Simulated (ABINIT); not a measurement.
The system is TaSeS.

```
Ta Se S
1.0
     3.43333    0.00000    0.00000
    -1.71666    2.97335    0.00000
     0.00000    0.00000    6.39995
Ta Se S
1 1 1
Direct
  0.00000 0.00000 0.01060
  0.66667 0.33333 0.74391
  0.33333 0.66667 0.24549
```

The cell comes from a database or a generator and needn't be the stable form of this composition.

| Item | Value |
| --- | --- |
| Program | ABINIT 10.8.3 (patched build) |
| Task | relaxation of cell and atoms |
| Functional | LDA |
| Potentials or basis | JTH PAW LDA v2.0 |
| Cutoff | 544 eV |
| k mesh | 7 × 7 × 3 |
| Occupations | fermi-dirac, width 0.05 eV |
| Spin | no spin polarisation |

At the start: pressure -7.0 GPa; volume 21.78 Å³/atom.

**Question.** Where does the relaxation end?

**Answer.** Over 14 steps the energy falls by 48.0 meV/atom and the volume is 18.93 Å³/atom (-13.1 %); space group P3m1 (No. 156, to 0.05 Å).

The path:
```
step  energy change (eV)  largest force (eV/Å)  pressure (GPa)  volume (Å³)
   1              0.0000                0.6147           -7.02        65.33
   2             -0.0547                0.2167           -4.36        63.94
   3             -0.0835                0.3704           -0.16        61.90
   4             -0.0861                0.3411           -0.27        61.82
   5             -0.1075                0.0265           -0.48        59.60
   6             -0.1097                0.0527           -0.22        59.52
   7             -0.1231                0.2998            1.19        58.43
   8             -0.1334                0.4065            2.18        56.99
   9             -0.1401                0.2764            1.42        56.67
  10             -0.1438                0.0403           -0.03        56.78
  11             -0.1438                0.0273           -0.04        56.81
  12             -0.1439                0.0166            0.00        56.79
  13             -0.1439                0.0044            0.01        56.79
  14             -0.1439                0.0003            0.00        56.79
```

Final structure:
```
CELL_PARAMETERS angstrom
3.33900 0.00000 0.00000
-1.66950 2.89166 0.00000
0.00000 0.00000 5.88215
ATOMIC_POSITIONS crystal
Ta 0.00000 0.00000 0.01070
Se 0.66667 0.33333 0.72264
S 0.33333 0.66667 0.26666
```

The LDA cell relaxation behind this (3 atoms in its input) took 4.2 min of wall time on 4 MPI ranks of Intel Xeon at 2.5 GHz (Skylake/Cascade Lake). Launch command: `mpirun --bind-to none -np 4 abinit run.abi > log 2>&1`. The host was shared with other jobs.
